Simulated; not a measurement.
Input and command of a calculation (plane waves; scalar-relativistic PAW potentials unless the input names others):

```yaml
crystal:
  lattice:
    - [0.0, 2.40999168, 2.40999168]
    - [2.40999168, 0.0, 2.40999168]
    - [2.40999168, 2.40999168, 0.0]
  atoms:
    - { symbol: Hf, position: [0.0, 0.0, 0.0], spin: -0.12 }
    - { symbol: Hf, position: [0.25, 0.25, 0.25], spin: -0.12 }
    - { symbol: Co, position: [0.625, 0.625, 0.625], spin: 0.77 }
    - { symbol: Co, position: [0.125, 0.625, 0.625], spin: 0.77 }
    - { symbol: Co, position: [0.625, 0.625, 0.125], spin: 0.77 }
    - { symbol: Co, position: [0.625, 0.125, 0.625], spin: 0.77 }
basis:
  ecutwfc: 420
kpoints:
  mp_grid: { grid: [8, 8, 8] }
hamiltonian:
  xc: pbe
scf:
  occupations: { method: gaussian, width: 0.1 }
  max_iter: 75
output:
  forces: true
  eigenvalues: true
  stress: true
magnetization:
  spin_polarized: true
```

```bash
dft run input.yaml --threads 2 --pin off --max-ram 5120MiB --backend cpu --events-out ev --progress --plain --runs-dir out
```

Abridged log:
```
Basis set: ecut = 420 eV, 537 PW (Γ), exchange–correlation on 48×48×48 points (8 copies of the dense FFT grid, shifted against one another)
Bands: 74, of which v1, the nominal top of the filled ones, is band 60 counted from 1 (59 counted from 0)
Symmetry: 48 space group operations
k-points: 29 of 512
SCF iter   1: F=—  HF=-51625.920528 eV  |F-HF|=—  |Δ(HF+E_count)|=         —  Δρ=1.54e-1 (↑1.54e-1 ↓1.24e-1) dr2=2.84e0  dr2_m=3.55e0  M=0.283 μB ∫|m|=0.363 μB  β_m=0.30  ethr=2.37e-3  ⟨swp⟩=2.5  Hψ=35877  notcnv=0
Mixer restart at iter 1: flushing history
spin=Collinear: Kerker preconditioning applied to the charge; magnetization (m = ρ↑ − ρ↓) channel mixes plain (no charge-response kernel on spin).
SCF iter   2: F=—  HF=-51703.839863 eV  |F-HF|=—  |Δ(HF+E_count)|=    7.79e1  Δρ=1.43e-1 (↑6.63e-2 ↓1.43e-1) dr2=1.15e0  dr2_m=1.91e0  M=0.267 μB ∫|m|=0.274 μB  β_m=0.65  ethr=2.37e-3  ⟨swp⟩=6.2  Hψ=10408  notcnv=0  defer=16
SCF iter   3: F=—  HF=-51800.324667 eV  |F-HF|=—  |Δ(HF+E_count)|=    9.65e1  Δρ=1.03e-1 (↑3.38e-2 ↓1.03e-1) dr2=2.15e0  dr2_m=4.33e-1  M=0.067 μB ∫|m|=0.072 μB  β_m=0.82  ethr=9.60e-4  ⟨swp⟩=6.3  Hψ=15279  notcnv=0  defer=333
SCF iter   4: F=—  HF=-51824.963506 eV  |F-HF|=—  |Δ(HF+E_count)|=    2.46e1  Δρ=8.32e-2 (↑8.32e-2 ↓7.87e-2) dr2=4.86e0  dr2_m=2.48e-3  M=-0.009 μB ∫|m|=0.009 μB  β_m=0.74  ethr=9.60e-4  ⟨swp⟩=6.2  Hψ=12178  notcnv=0  defer=342
SCF iter   5: F=—  HF=-51823.812592 eV  |F-HF|=—  |Δ(HF+E_count)|=    1.15e0  Δρ=2.26e-2 (↑2.24e-2 ↓2.26e-2) dr2=4.67e-1  dr2_m=5.63e-4  M=-0.011 μB ∫|m|=0.012 μB  β_m=0.74  ethr=9.60e-4  ⟨swp⟩=6.6  Hψ=12403  notcnv=0  defer=380
SCF iter   6: F=—  HF=-51823.774596 eV  |F-HF|=—  |Δ(HF+E_count)|=   3.80e-2  Δρ=4.17e-3 (↑3.30e-3 ↓4.17e-3) dr2=1.82e-2  dr2_m=9.82e-5  M=-0.004 μB ∫|m|=0.005 μB  β_m=0.76  ethr=3.89e-4  ⟨swp⟩=3.8  Hψ=8803  notcnv=0  defer=375
SCF iter   7: F=—  HF=-51823.802297 eV  |F-HF|=—  |Δ(HF+E_count)|=   2.77e-2  Δρ=2.41e-3 (↑2.40e-3 ↓2.41e-3) dr2=3.53e-3  dr2_m=3.31e-5  M=-0.003 μB ∫|m|=0.003 μB  β_m=0.67  ethr=1.52e-5  ⟨swp⟩=4.3  Hψ=11950  notcnv=0  defer=366
SCF iter   8: F=—  HF=-51823.801218 eV  |F-HF|=—  |Δ(HF+E_count)|=   1.08e-3  Δρ=1.09e-3 (↑1.03e-3 ↓1.09e-3) dr2=8.42e-4  dr2_m=5.12e-7  M= 0.000 μB ∫|m|=0.000 μB  β_m=0.84  ethr=2.94e-6  ⟨swp⟩=4.4  Hψ=10803  notcnv=0  defer=362
SCF iter   9: F=—  HF=-51823.801271 eV  |F-HF|=—  |Δ(HF+E_count)|=   5.28e-5  Δρ=5.08e-4 (↑3.79e-4 ↓5.08e-4) dr2=1.01e-4  dr2_m=1.50e-6  M=0.000 μB ∫|m|=0.000 μB  β_m=0.92  ethr=7.01e-7  ⟨swp⟩=3.4  Hψ=9233  notcnv=0  defer=362
SCF iter  10: F=—  HF=-51823.801354 eV  |F-HF|=—  |Δ(HF+E_count)|=   8.29e-5  Δρ=7.30e-5 (↑6.89e-5 ↓7.30e-5) dr2=2.10e-6  dr2_m=3.22e-9  M= 0.000 μB ∫|m|=0.000 μB  β_m=0.96  ethr=8.44e-8  ⟨swp⟩=4.8  Hψ=10467  notcnv=0  defer=362
SCF iter  11: F=—  HF=-51823.801359 eV  |F-HF|=—  |Δ(HF+E_count)|=   5.57e-6  Δρ=1.91e-5 (↑1.91e-5 ↓1.45e-5) dr2=1.24e-7  dr2_m=5.56e-9  M=0.000 μB ∫|m|=0.000 μB  β_m=0.98  ethr=1.75e-9  ⟨swp⟩=7.7  Hψ=16223  notcnv=0  defer=362
SCF iter  12: F=—  HF=-51823.801359 eV  |F-HF|=—  |Δ(HF+E_count)|=   2.51e-7  Δρ=5.83e-6 (↑5.42e-6 ↓5.83e-6) dr2=2.15e-8  dr2_m=2.67e-11  M= 0.000 μB ∫|m|=0.000 μB  β_m=0.96  ethr=1.04e-10  ⟨swp⟩=5.9  Hψ=11094  notcnv=0  defer=362
SCF iter  13: F=-51823.801359 eV  HF=-51823.801359 eV  |F-HF|=8.35e-9  |Δ(HF+E_count)|=   7.77e-9  Δρ=3.24e-6 (↑3.01e-6 ↓3.24e-6) dr2=9.08e-9  dr2_m=4.41e-12  M= 0.000 μB ∫|m|=0.000 μB  ethr=1.79e-11  ⟨swp⟩=27.1  Hψ=48519  notcnv=0
SCF 1 converged in 13 iterations: F = -51823.801359 eV  dr2 = 9.08e-9
WARN: the starting moments were not kept: the SCF closed with an absolute magnetisation of 1.0e-6 μB, where they sum to 3.32 μB in size (6 sites). That is at most 0.1 of that sum. Measured as dr2_m measures the in/out step, that magnetisation stands 2.8e-13 eV from none, at or under the dr2_threshold of 1.0e-7 eV: it is no larger than a step whose dr2_m would equal this threshold. The system may hold no moment; this SCF shows only that its start led to no more than that. To try another start: raise the starting moments (crystal.atoms[].spin, magnetization.per_species, magnetization.initial_mag ...
SCF converged after 13 iterations
Magnetization:  0.0000 μB (60.0000 up, 60.0000 down)
Absolute magnetization: 0.0000 μB (∫|ρ↑−ρ↓|, with the PAW one-centre terms)
Spin contamination: 0.0000 ħ² per cell (⟨S²⟩ above its minimum at these occupations)
Per-site moments (μB) at R_I (Å): [(-7.44447110e-8, 0.82428205), (-7.44447110e-8, 0.82428205), (1.00032454e-7, 0.70295010), (1.00032454e-7, 0.70295010), (1.00032454e-7, 0.70295010), (1.00032454e-7, 0.70295010)]
Free energy (F): -51823.801359 eV
Harris-Foulkes:  -51823.801359 eV  (|F-HF|=8.35e-9)
Internal energy: -51823.785553 eV  (E = F + TS)
E sigma→0 (E₀):  -51823.793456 eV
Entropy (-TS):   -0.015806 eV (-2.634 meV/atom)
Fermi energy:    65.054296 eV
--- Forces (eV/Å), atoms counted from 1 ---
  atom   1  Hf     0.00000000     0.00000000     0.00000000
  atom   2  Hf     0.00000000     0.00000000     0.00000000
  atom   3  Co     0.00000000     0.00000000     0.00000000
  atom   4  Co     0.00000000     0.00000000     0.00000000
  atom   5  Co     0.00000000     0.00000000     0.00000000
  atom   6  Co     0.00000000     0.00000000     0.00000000
--- Stress (GPa, compression-positive) ---
     1910.860294       0.000000       0.000000
        0.000000    1910.860294       0.000000
        0.000000       0.000000    1910.860294
  P = ⅓ Tr σ = 1910.8603 GPa (19108.603 kbar)
```

The run was meant for a cell not far from equilibrium. What should be changed?

The fault is a lattice far too small (lattice vectors times 0.700). Setting it back cures it. The run converged all the same, with an energy at zero smearing 21.0 eV/atom above the reference's, pressure 1910.86 GPa, largest force 0.000 eV/Å, no gap on the mesh, so convergence alone doesn't show that an input is right. A reference run of the cell with lattice vectors 0.0000 3.4428 3.4428; 3.4428 0.0000 3.4428; 3.4428 3.4428 0.0000 Å and the atoms in their places converged, and the end of its own relaxation has pressure 0.00 GPa, largest force 0.000 eV/Å, no gap on the mesh.

It took 30 s on 2 threads of Arm Neoverse V1, with other jobs on the host, peak memory 0.47 GiB.